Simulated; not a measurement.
A (110) slab of HfS (P-6m2 (No. 187)), 7 planes, outer planes HfS (top) and HfS (bottom), with 14 atoms (Hf7S7) in a surface cell of A = 20.315 Å², as cut from the bulk:

```yaml
crystal:
  lattice:
    - [3.45118, 0.00000, 0.00000]
    - [0.00000, 5.88648, 0.00000]
    - [0.00000, 0.00000, 25.19568]
  atoms:
    - { symbol: Hf, position: [0.00000, 0.50000, 0.29767] }
    - { symbol: S, position: [0.50000, 0.83333, 0.29767] }
    - { symbol: Hf, position: [0.00000, 0.00000, 0.36511] }
    - { symbol: S, position: [0.50000, 0.33333, 0.36511] }
    - { symbol: Hf, position: [0.00000, 0.50000, 0.43256] }
    - { symbol: S, position: [0.50000, 0.83333, 0.43256] }
    - { symbol: Hf, position: [0.00000, 0.00000, 0.50000] }
    - { symbol: S, position: [0.50000, 0.33333, 0.50000] }
    - { symbol: Hf, position: [0.00000, 0.50000, 0.56744] }
    - { symbol: S, position: [0.50000, 0.83333, 0.56744] }
    - { symbol: Hf, position: [0.00000, 0.00000, 0.63489] }
    - { symbol: S, position: [0.50000, 0.33333, 0.63489] }
    - { symbol: Hf, position: [0.00000, 0.50000, 0.70233] }
    - { symbol: S, position: [0.50000, 0.83333, 0.70233] }
```

These are results of DFT PBE, scalar-relativistic, plane waves, PAW, not measurements. Settings: cutoff 420 eV, Γ-centred mesh 10×6×1 on the computed 14-atom cell, Gaussian smearing of 0.10 eV; no spin polarisation.

Against the same 14 atoms in the bulk, the slab as cut lies 5.023 eV higher and the relaxed slab 4.624 eV higher.

**Question.** Work out the surface energy before and after relaxation.

**Answer.** The slab has two faces, so γ = (E_slab − N·E_bulk)/(2A), the mean of both. As cut: 5.023/(2 × 20.315) = 0.1236 eV/Å², and 1 eV/Å² = 16.02 J/m², so γ = 1.98 J/m². Relaxed: 4.624/(2 × 20.315) = 0.1138 eV/Å² = 1.82 J/m². Relaxation recovers 8 % of the cost of cutting.

**Question.** What is the ideal work of this cut, per area?

**Answer.** Griffith's ideal work is 2γ: 3.96 J/m² if the new faces stay rigid, 3.65 J/m² if they relax. One thickness was run, 7 planes, so γ can still shift with it.

Wall times, where recorded: PBE single point (2 runs, 2 to 14 atoms), 12 s to 2.4 min each on one thread of Intel Xeon 6975P-C (Granite Rapids); PBE cell relaxation (2 atoms), 92 s on one thread of AMD EPYC 7571; PBE relaxation (14 atoms), 8.4 min on one thread of Intel Xeon 6975P-C (Granite Rapids). Launch command: `dft run input.yaml --threads 1 --pin off --max-ram 2560MiB --backend cpu --events-out ev --progress --plain --runs-dir out`. This isn't a like-for-like benchmark. The hosts were shared, so the times are rough. The program was a development build.
